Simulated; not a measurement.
Clean, relaxed (100) surface of YSi2, space group P6/mmm (No. 191) (top face towards +c; atoms held fixed, by place in the list: 1, 2, 3, 4):

```yaml
crystal:
  lattice:
    - [4.06250, 0.00000, 0.00000]
    - [0.00000, 3.90238, 0.00000]
    - [0.00000, 0.00000, 26.38193]
  atoms:
    - { symbol: Si, position: [0.00000, 0.50000, 0.32219] }
    - { symbol: Y, position: [0.50000, 0.00000, 0.36664] }
    - { symbol: Si, position: [0.00000, 0.50000, 0.41110] }
    - { symbol: Si, position: [0.50000, 0.50000, 0.45555] }
    - { symbol: Y, position: [0.00000, 0.00000, 0.49957] }
    - { symbol: Si, position: [0.50000, 0.50000, 0.54331] }
    - { symbol: Si, position: [0.00000, 0.50000, 0.58895] }
    - { symbol: Y, position: [0.50000, 0.00000, 0.63096] }
    - { symbol: Si, position: [0.00000, 0.50000, 0.67500] }
```

Level of theory: DFT PBEsol, scalar-relativistic, plane waves, PAW. Plane waves to 420 eV, a k mesh through Γ of 7×8×1 on the computed 9-atom cell and Gaussian smearing (0.10 eV); no spin polarisation. The cell repeats along c with a dipole correction in the vacuum.

F (atom) is put at the top (Si) at (0.00, 0.50) site, one adsorbate per 15.9 Å², and relaxed. The adsorption energy is E(slab + adsorbate) − E(slab) − E(free adsorbate, spin-polarised where open-shell). Heights count from the highest slab atom after relaxation. Bonded neighbours lie within 1.25 times the sum of covalent radii (1.35 for H) and, on that scale, within 12 % of the closest. With the adsorbate the cell is lengthened along c to keep the vacuum.

**Question.** How strongly does it bind, and where does its anchoring atom end?

**Answer.** -4.70 eV; at (0.00, 0.50), 1 bonded neighbour (Si).

**Question.** How high does its anchoring atom sit over the highest slab atom, and what is the shortest contact with the surface?

**Answer.** 1.62 Å; F–Si 1.62 Å.

**Question.** The clean face has a work function of 4.58 eV. How does the adsorbate change it?

**Answer.** By +1.74 eV.

Each end is the local minimum or symmetric point that its start leads to.

The adsorbed runs have no spin polarisation, so weakly bound open-shell ends lie too high.

Wall times, where recorded: PBEsol cell relaxation (3 atoms), 43 s on one thread of Arm Neoverse N1; PBEsol single point, 2.4 min on 4 threads (processor not recorded); PBEsol relaxation (4 runs, 9 to 10 atoms), 1.9 to 3.3 min each on one thread (processor not recorded). Launch command of the longest: `dft run input.yaml --threads 1 --pin off --max-ram 3072MiB --backend cpu --events-out ev --progress --plain --runs-dir out`. Each time covers all that its run computed. Some hosts were shared, so the times are rough. The program was a development build.
